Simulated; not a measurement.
Rb2Te under pressure: fit and missing row

Rb2Te, Fm-3m, a = 8.602 Å. The structure is a Materials Project entry; whether it is the stable form wasn't checked. The program: PBE, PAW, 420 eV, Γ-centred 6×6×6 mesh on 3 atoms, Gaussian smearing 0.02 eV; no spin polarisation. Cell and atoms are relaxed at each pressure, and no other structure is tried, so the rows at high pressure may lie past a change of phase.

```tsv
V (Å³/atom)	P (GPa)
25.702	39.98
31.035	19.97
36.382	9.95
41.283	5.01
?	1.98
53.035	0.00
```

Task: Take V0 = 53.035 Å³/atom, fit the third-order Birch–Murnaghan form to the other rows, and predict the missing volume.

Result: With the Eulerian strain f = ½[(V0/V)^(2/3) − 1] and y = P/[3f(1 + 2f)^(5/2)], the form is the line y = B0 + 1.5 B0 (B0′ − 4) f. Rows (f, y): 0.31040, 12.84; 0.21468, 12.69; 0.14282, 12.39; 0.09088, 12.10. Means f = 0.1897, y = 12.505; Σ(Δf)² = 0.02716, ΣΔfΔy = 0.09047; the slope is their ratio. y = 11.87 + 3.332 f GPa, so B0 = 11.9 GPa and B0′ = 4 + 2 × (3.332)/(3 × 11.87) = 4.19. P = 1.98 GPa is met at f = 0.04440 (y = 12.018), so V = V0 (1 + 2f)^(−3/2) = 46.681 Å³/atom. The run gave 46.579 Å³/atom, so the fit is 0.102 Å³/atom too high, 0.37 % of the span of the series, against an rms of 0.045 Å³/atom on the fitted rows. The row lies outside the fitted range. The points of y bend away from a line: a fourth-order term fitted to them gives P = 1.98 GPa at this row's volume (the line 2.02, the run 1.98). The nearest row lies 22 % from V0, so B0 and B0′ are extrapolations to f = 0.

The mesh isn't the same in all rows (6×6×6, 8×8×8).

Time and hardware: 11 of the runs behind this (inputs of 3 atoms) took 4.1 to 19 s of wall time each (median 7.5 s), on 1 to 4 threads of Arm Neoverse V1 (where recorded). Among them: PBE cell relaxation, 4.1 s on 4 threads. Launch command of the longest: `dft run input.yaml --threads 1 --pin off --max-ram 1331MiB --backend cpu --events-out ev --progress --plain --runs-dir out`. Some hosts were shared, and the program was a development build.
